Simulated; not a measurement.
BiTe3:

```
CELL_PARAMETERS angstrom
2.15840 1.24615 8.29153
-2.15840 1.24615 8.29153
0.00000 -2.49230 8.29153
ATOMIC_POSITIONS crystal
Bi 0.60743 0.60743 0.60743
Te 0.19482 0.19482 0.19482
Te 0.02272 0.02272 0.02272
Te 0.77652 0.77652 0.77652
```

The cell comes from a database or a generator and needn't be the stable form of this composition.

Base run:

| Quantity | Value |
| --- | --- |
| Program | unnamed code |
| Functional | PBEsol |
| Potentials or basis | built-in PAW |
| Cutoff | 420 eV |
| Density cutoff | 1680 eV |
| k mesh | 7 × 7 × 7 |
| Occupations | fermi-dirac, width 0.05 eV |
| Spin | no spin polarisation |

Its results: band gap on the k mesh none (metal or under the smearing width); pressure -2.5 GPa; largest force 0.081 eV/Å.

Question: After a change of settings the same cell gave: band gap on the k mesh none (metal or under the smearing width); pressure 0.0 GPa; largest force 0.072 eV/Å. Which change was it?
A. functional from PBEsol to LDA; k mesh from 7 × 7 × 7 to 4 × 4 × 4
B. functional from PBEsol to revPBE; k mesh from 7 × 7 × 7 to 4 × 4 × 4
C. functional from PBEsol to PBE
D. functional from PBEsol to RPBE; k mesh from 7 × 7 × 7 to 4 × 4 × 4

Answer: C.

PBE binds less tightly than PBEsol, so the same cell stands under more pressure.

Caveats: spin-orbit coupling is left out, which moves the levels of the heavy elements; the PAW data sets come from PBE, with cores solved anew for the run's functional, which leaves a small shift of forces and pressure (some runs).

Not every run made on this cell is shown here.

Cost: 15 timed runs behind this (inputs of 4 atoms) took 13 s to 9.4 min of wall time each (median 52 s), on 1 to 2 threads of various Arm Neoverse and Intel Xeon processors. Among them: RPBE band structure, 14 s on 2 threads; PBEsol band structure with spin-orbit coupling, 5.4 min on 2 threads. Each time covers all that its run computed. The hosts were shared, and the program was a development build.
